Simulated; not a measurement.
**ZnCo$_{3}$C: which magnetic state is lowest?**

Theory: DFT PBE, scalar-relativistic, plane waves, PAW.

```cif
data_structure
_symmetry_space_group_name_H-M 'P 1'
_symmetry_Int_Tables_number 1
_cell_length_a 3.7270
_cell_length_b 3.7270
_cell_length_c 3.7270
_cell_angle_alpha 90.000
_cell_angle_beta 90.000
_cell_angle_gamma 90.000
_cell_volume 51.77
loop_
_atom_site_label
_atom_site_type_symbol
_atom_site_fract_x
_atom_site_fract_y
_atom_site_fract_z
_atom_site_occupancy
Zn1 Zn 0.00000 0.00000 0.00000 1
Co1 Co 0.00000 0.50000 0.50000 1
Co2 Co 0.50000 0.50000 0.00000 1
Co3 Co 0.50000 0.00000 0.50000 1
C1 C 0.50000 0.50000 0.50000 1
```

The plane-wave cutoff is 420 eV. The Γ-centred k-mesh is 10×10×10. The occupation rule is Gaussian smearing, 0.1 eV and the list of starting moments (μB, in atom order) is 0 3 3 3 0. The check for lower electronic states after the SCF is off.

Each order was relaxed in cell and atoms. Signs run over the atoms with starting moments. Site moments are spin moments in atom-centred spheres that scale with the neighbour distance. The states are those that the runs reached from these starts; a lower one can exist.

Q: Starts tried: no spin; ferromagnetic; ferrimagnetic in the cell, signs ++-. Which state comes out lowest, and what are the moments?

A: The lowest state is ferromagnetic, reached from the start “ferromagnetic” and the start “ferrimagnetic in the cell, signs ++-”, with site moments (μB) Co +0.38 (×3).

| start | ends | energy above lowest (meV/atom) | site moments (μB) | gap on mesh (eV) | volume (Å³/atom) |
| --- | --- | --- | --- | --- | --- |
| no spin | non-magnetic | 8.92 | none over 0.05 | metal | 10.37 |
| ferromagnetic | ferromagnetic | 0.00 | Co +0.38 (×3) | metal | 10.39 |
| ferrimagnetic in the cell, signs ++- | ferromagnetic | 0.00 | Co +0.38 (×3) | metal | 10.39 |

Cost: 3 runs of about 3.5 core-minutes in all, on Intel Xeon Platinum 8488C (Sapphire Rapids) (shared hosts).